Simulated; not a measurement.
Crystal: MnIr.

```xyz
2
Lattice="2.7259 0.0000 0.0000 0.0000 2.7259 0.0000 0.0000 0.0000 3.6430" Properties=species:S:1:pos:R:3 pbc="T T T"
Ir    0.0000    0.0000    0.0000
Mn    1.3629    1.3629    1.8215
```

Base run:

| Quantity | Value |
| --- | --- |
| Program | unnamed code |
| Functional | PBEsol |
| Potentials or basis | all-electron LAPW, scalar-relativistic |
| Cutoff | 280 eV (chosen from the basis error) |
| Basis error allowed | 0.001 eV/atom |
| k mesh | 10 × 10 × 7 |
| Occupations | fermi-dirac, width 0.05 eV |
| Spin | collinear spin, ferromagnetic start |
| Starting moments | [0.6, 4.0] μB |

Its results: pressure -20.2 GPa; net moment 1.56 μB per cell; site moments Ir -0.15; Mn +1.71 μB.

Question: The run is repeated on the same cell with these changes: functional from PBEsol to r2SCAN. What comes out?

Answer: Pressure 4.9 GPa; net moment 3.19 μB per cell; site moments Ir -0.23; Mn +3.44 μB.

Caveats: the starting moments weren't kept.

Wall times with 2 atoms in the input: PBEsol band structure, 57 s; r2SCAN band structure, 85 s. They ran on 2 threads of Arm Neoverse V1. Each time covers all that its run computed. The hosts were shared with other jobs. The program was a development build.
